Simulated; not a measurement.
**Step by step: MnRh, atoms shaken at random, then relaxed in the fixed cell**

All numbers below come from an electronic-structure code, DFT, LDA, all-electron LAPW, scalar-relativistic.

Command: `dft run input.yaml --threads 1 --pin off --max-ram 3072MiB --backend cpu --events-out ev --progress --plain --runs-dir out` The run took 19 min on 1 thread of Arm Neoverse V1, with other jobs on the host, peak memory 1.1 GiB.

```yaml
crystal:
  lattice:
    - [3.044, 0.0, 0.0]
    - [0.0, 3.044, 0.0]
    - [0.0, 0.0, 3.044]
  atoms:
    - { symbol: Mn, position: [0.10209348, -0.02843702, 0.03687796], spin: 4.0 }
    - { symbol: Rh, position: [0.44328418, 0.57379024, 0.47139235] }
magnetization:
  spin_polarized: true
kpoints:
  mp_grid: { grid: [7, 7, 7] }
scf:
  occupations: { method: fermi_dirac, width: 0.05 }
hamiltonian:
  xc: lda
  pseudopotentials: { kind: all_electron, lapw: { basis_error: 0.001 } }
output:
  forces: true
  stress: true
relax:
  f_tol: 0.01
  max_steps: 80
```

The run is spin-polarised from parallel moments and ends with 4.05 μB in the cell; other orders may lie lower.

The geometry is COD entry 1522186, unchecked; take it as a test cell. The listed cell was then made from it by scaling, straining or moving an atom.

Each frame lists Cartesian positions (Å) and forces (eV/Å). Free energies count from the first step, -161532.5002 eV.

The walk took 5 evaluations in all; steps that aren't listed are left out.

Step 1: E = 0.0 meV

```
Mn    0.3108   -0.0866    0.1123    -3.064   2.776  -2.068
Rh    1.3494    1.7466    1.4349     3.064  -2.776   2.068
```

Step 2: E = -736.6 meV

```
Mn    0.2188   -0.0334    0.0760    -1.648   1.294  -0.857
Rh    1.4413    1.6934    1.4711     1.648  -1.294   0.857
```

Q: How does the relaxation end?

A: It converges, with a = 3.044 Å, b = 3.044 Å, c = 3.044 Å, α = 90.00°, β = 90.00°, γ = 90.00° (conventional cell, space group Pm-3m). The last solve (at the final positions) gives E = -1117.5 meV:
```
Mn    0.0691    0.0690    0.0126     0.000   0.000   0.000
Rh    1.5911    1.5910    1.5346     0.000   0.000   0.000
```
